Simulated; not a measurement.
# AlPt: changes ranked by their effect on the pressure

```xyz
2
Lattice="3.0915 0.0000 0.0000 0.0000 3.0915 0.0000 0.0000 0.0000 3.0915" Properties=species:S:1:pos:R:3 pbc="T T T"
Al    0.0000    0.0000    0.0000
Pt    1.5458    1.5458    1.5458
```

Atom numbers follow the list: Al1, Pt2.

The cell is the one relaxed in the Materials Project (mp-10903), not relaxed further here; entries there can be hypothetical.

Spin polarisation is left out, and whether a magnetic state lies lower isn't shown here.

All numbers below come from DFT, r2SCAN, all-electron LAPW, scalar-relativistic.

The runs use a Γ-centred 11×11×11 k mesh, Fermi–Dirac smearing of 0.03 eV, basis error target 1 meV/atom, no spin polarisation.

Spin–orbit coupling is off unless a change turns it on.

In this reference run the pressure is -4.6 GPa (positive in compression). Each change below is made alone, on the same k mesh, with fractional coordinates held unless an atom is moved; x, y and z are the Cartesian axes.

Q: Order the changes by the shift of the pressure, most negative first.
A. functional pbe
B. no relativity
C. xy engineering shear strain of +1 %
D. atom 2 (Pt) moved by (0.1200, 0.0000, 0.0000) Å
E. volume scaled by 1.025
F. functional lda

A: F (-5.2 GPa), E (-4.2 GPa), C (0.0 GPa), D (+0.9 GPa), A (+4.4 GPa), B (+17.9 GPa).

Timing: 7 timed runs behind this (inputs of 2 atoms) took 12 to 61 s of wall time each (median 19 s), on one thread (processor not recorded). The program was a development build.
